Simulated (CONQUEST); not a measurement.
GaSe under changes of volume

One of the cells (24.130 Å³/atom); the others are scaled copies at fixed shape and fractional positions:

```xyz
16
Lattice="3.7420 0.0000 0.0000 0.0000 6.4813 0.0000 0.0000 0.0000 15.9190" Properties=species:S:1:pos:R:3 pbc="T T T"
Se    0.0000    2.1604    9.5514
Se    1.8710    5.4011    9.5514
Se    0.0000    4.3209    1.5919
Se    1.8710    1.0802    1.5919
Se    0.0000    2.1604   14.3271
Se    1.8710    5.4011   14.3271
Se    0.0000    4.3209    6.3676
Se    1.8710    1.0802    6.3676
Ga    0.0000    2.1604    2.8177
Ga    1.8710    5.4011    2.8177
Ga    0.0000    4.3209   10.7772
Ga    1.8710    1.0802   10.7772
Ga    0.0000    2.1604    5.1418
Ga    1.8710    5.4011    5.1418
Ga    0.0000    4.3209   13.1013
Ga    1.8710    1.0802   13.1013
```

| Item | Value |
| --- | --- |
| Program | CONQUEST 1.3 |
| Functional | PBE |
| Potentials or basis | PseudoDojo NC PBE, DZP, grid of 36 × 64 × 160 points |
| k mesh | 7 × 4 × 2 |
| Occupations | fermi-dirac, width 0.05 eV |
| Spin | no spin polarisation |

| volume (Å³/atom) | energy over the lowest point (meV/atom) | pressure (GPa) | gap on the mesh (eV) | largest force (eV/Å) |
| --- | --- | --- | --- | --- |
| 22.683 | ? | ? | ? | ? |
| 23.165 | 46.40 | 6.7 | 1.24 | 1.098 |
| 23.648 | 28.66 | 5.1 | 1.28 | 1.104 |
| 24.130 | 15.50 | 3.7 | 1.24 | 1.106 |
| 24.613 | 6.46 | 2.3 | 1.15 | 1.101 |
| 25.096 | 1.45 | 1.0 | 1.06 | 1.096 |
| 25.578 | 0.00 | 0.0 | 0.98 | 1.094 |

Task: What does the run at 22.683 Å³/atom give?

Result: Energy over the lowest point 69.17 meV/atom; pressure 8.6 GPa; gap on the mesh 1.21 eV; largest force 1.082 eV/Å.

Worked out: A Birch-Murnaghan fit of order 3 (a polynomial in V^(-2/3)) to the other rows has its minimum at 25.53 Å³/atom with B0 = V·E''(V) = 60 GPa and B' = 2.9 at fixed shape and positions, which overstates the stiffness. It gives 68.97 meV/atom at 22.683 Å³/atom, against the run's 69.17, and -dE/dV = 8.3 GPa, against 8.6. A parabola through the other rows of the gap, of slope 2.47 eV per unit of ln V there, extrapolates to 1.22 eV, against the run's 1.21.

Energies are extrapolated to zero smearing.

Caveats: an odd mesh through Γ misses points on the zone boundary, where band edges often lie; this functional lacks dispersion, which binds the layers, so the pressure and a relaxed spacing across them are unreliable; the basis of atomic orbitals isn't converged, which shifts pressures, moduli and gaps; forces of over 1 eV/Å show positions far from the minimum, so gaps and moduli don't describe the material at rest. Spin-orbit coupling on Ga, Se is left out.

Run times: 7 timed runs behind this (PBE equation of state) needed 2.9 to 3.2 min of wall time each (median 3 min), on one thread of AMD EPYC 9R45 (Zen 5). Launch command: `OMP_NUM_THREADS=1 Conquest`. The hosts were shared, so the times are rough.
